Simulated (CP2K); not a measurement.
**MgS (Niningerite) under changes of volume**

One of the cells (17.609 Å³/atom); the others are scaled copies at fixed shape and fractional positions:

```
CELL_PARAMETERS angstrom
3.67929 0.00000 0.00000
1.83964 3.18636 0.00000
1.83964 1.06212 3.00413
ATOMIC_POSITIONS crystal
S 0.50000 0.50000 0.50000
Mg 0.00000 0.00000 0.00000
```

```yaml
Program: CP2K 2026.2
Functional: PBE
Potentials_or_basis: POTENTIAL_UZH S GTH-PBE-q6, Mg GTH-PBE-q10; TZVP-MOLOPT-PBE-GTH basis
Density_cutoff: 19048 eV
k_mesh: 9 × 9 × 9
Occupations: fermi-dirac, width 0.05 eV
Spin: no spin polarisation
```

```tsv
volume (Å³/atom)	energy over the lowest point (meV/atom)	pressure (GPa)	gap on the mesh (eV)
16.553	37.83	8.6	2.98
16.905	21.37	6.5	2.94
17.257	12.86	4.4	2.89
17.609	5.08	2.7	2.85
17.962	0.91	1.1	2.81
18.314	0.00	-0.3	2.76
18.666	?	?	?
```

Question: What does the run at 18.666 Å³/atom give?

Answer: Energy over the lowest point 2.04 meV/atom; pressure -1.6 GPa; gap on the mesh 2.72 eV.

Worked out: A Birch-Murnaghan fit of order 3 (a polynomial in V^(-2/3)) to the other rows has its minimum at 18.50 Å³/atom, just outside them, with B0 = V·E''(V) = 30 GPa (rough, since the energies scatter). It gives -0.26 meV/atom at 18.666 Å³/atom, against the run's 2.04, and -dE/dV = -0.2 GPa, against -1.6. A straight line through the other rows of the gap, of slope -2.16 eV per unit of ln V, extrapolates to 2.72 eV, against the run's 2.72.

Energies are extrapolated to zero smearing.

Caveats: an odd mesh through Γ misses points on the zone boundary, where band edges often lie; the basis of atomic orbitals isn't converged, which shifts pressures, moduli and gaps; the run breaks the cell's symmetry a little (some runs).

Run times: 7 timed runs behind this (PBE single point; inputs of 2 atoms) took 24 to 37 s of wall time each (median 29 s), on one thread of Arm Neoverse V1. Launch command: `OMP_NUM_THREADS=1 cp2k.psmp -i mgs_eos.inp -o mgs_eos.out`. The hosts were shared with other jobs.
